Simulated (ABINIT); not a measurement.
CrN:

```xyz
2
Lattice="1.4129 0.8157 2.3073 -1.4129 0.8157 2.3073 0.0000 -1.6315 2.3073" Properties=species:S:1:pos:R:3 pbc="T T T"
Cr    0.0000    0.0000    0.0000
N     0.0000    0.0000    3.4609
```

The cell is a database's computed one.

The cell isn't the ideal one: cell relaxed at zero pressure by an earlier run.

Base run:

```yaml
Program: ABINIT 10.8.3 (patched build)
Functional: LDA
Potentials_or_basis: PseudoDojo NC SR LDA v0.4.1 standard
Cutoff: 1279 eV
k_mesh: 12 × 12 × 12
Occupations: fermi-dirac, width 0.05 eV
Spin: collinear spin, ferromagnetic start
Starting_moments: "[3.0, 0.0] μB"
```

Its results: band gap on the k mesh none (metal or under the smearing width); pressure 1.2 GPa; net moment 1.46 μB per cell; site moments Cr +1.39; N -0.02 μB.

Task: The run is repeated on the same cell with these changes: k mesh from 12 × 12 × 12 to 8 × 8 × 8. What comes out?

Result: Band gap on the k mesh none (metal or under the smearing width); pressure -0.1 GPa; net moment 1.35 μB per cell; site moments Cr +1.30; N -0.03 μB.

Caveats: a cell with one magnetic atom can't hold antiferromagnetic order, which such compounds often take.

Cost: of two timed runs behind this (inputs of 2 atoms), the shorter took 18 s of wall time and the longer 1.8 min, on 4 MPI ranks of AMD EPYC 9R45 (Zen 5). For example: LDA single point, 18 s. The hosts were shared, so the times are rough.
